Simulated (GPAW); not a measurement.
NbAs2:

```
Nb As
1.0
     4.68400   -1.69800    0.00000
     4.68400    1.69800    0.00000
    -3.83093    0.00000    6.79326
Nb As
2 4
Direct
  0.84260 0.84260 0.80350
  0.15740 0.15740 0.19650
  0.14000 0.14000 0.52800
  0.86000 0.86000 0.47200
  0.59410 0.59410 0.89160
  0.40590 0.40590 0.10840
```

Base run:

```yaml
Program: GPAW 26.7.0
Functional: LDA
Potentials_or_basis: the program's PAW data sets (release 1.2.1) made for this functional
Cutoff: 450 eV
Basis: pw
k_mesh: 7 × 7 × 3
Occupations: fermi-dirac, width 0.05 eV
Spin: no spin polarisation
```

Its results: band gap on the k mesh none (metal or under the smearing width); pressure -5.3 GPa; largest force 0.275 eV/Å.

Question: The run is repeated on the same cell with these changes: functional from LDA to PBEsol; potentials or basis from the program's PAW data sets (release 1.2.1) made for this functional to PAW data sets generated in the run's folder for this functional. What comes out?

Answer: Band gap on the k mesh none (metal or under the smearing width); pressure -2.6 GPa; largest force 0.238 eV/Å.

Caveats: the cutoff is short for stress and forces, so pressures can be off by a GPa or more.

Not every run made on this cell is shown here.

Wall time of the runs with 6 atoms in the input: LDA single point, 84 s; PBEsol single point, 89 s. They ran on one thread of Arm Neoverse V2. The times give a sense of scale, and aren't a controlled comparison. The hosts were shared with other jobs, which can slow a run.
